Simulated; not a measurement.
ZrO2:

```
Zr O
1.0
     7.66609    0.00000    0.00000
     0.00000    3.44779    0.00000
     0.00000    0.00000    5.42584
Zr O
4 8
Direct
  0.16957 0.75000 0.85605
  0.66957 0.75000 0.64395
  0.33043 0.25000 0.35605
  0.83043 0.25000 0.14395
  0.89002 0.75000 0.89155
  0.64336 0.25000 0.86905
  0.14336 0.25000 0.63095
  0.39002 0.75000 0.60845
  0.60998 0.25000 0.39155
  0.85664 0.75000 0.36905
  0.35664 0.75000 0.13095
  0.10998 0.25000 0.10845
```

Measurements of this composition are mostly on another form, of space group No. 14.

Base run:

| Property | Result |
| --- | --- |
| Program | unnamed code |
| Functional | PBE |
| Potentials or basis | built-in PAW |
| Cutoff | 300 eV |
| Density cutoff | 1200 eV |
| k mesh | 4 × 8 × 5 |
| Occupations | fermi-dirac, width 0.05 eV |
| Spin | no spin polarisation |

Its results: band gap on the k mesh 4.13 eV, indirect (least direct gap 4.35 eV); pressure 3.7 GPa; largest force 0.096 eV/Å.

Task: The run is repeated on the same cell with these changes: cutoff from 300 eV to 500 eV; density cutoff from 1200 eV to 2000 eV. What comes out?

Result: Band gap on the k mesh 4.15 eV, indirect (least direct gap 4.35 eV); pressure 3.3 GPa; largest force 0.082 eV/Å.

Caveats: odd divisions of the mesh miss points on the zone boundary, where band edges often lie, so the gap on the mesh can be too wide; the pressure holds a Pulay correction of +25.9 GPa for the finite cutoff (some runs); the cutoff lies under the one recommended for these potentials (some runs).

A k mesh can miss the band edges.

Run times: of two timed runs behind this (PBE single point; inputs of 12 atoms), the shorter needed 4.2 s of wall time and the longer 7.7 s, on 4 threads of Arm Neoverse V1. Launch command: `dft run input.yaml --threads 4 --pin off --max-ram 11264MiB --backend cpu --events-out ev --progress --plain --runs-dir out`. The hosts were shared, so the times are rough. The program was a development build.
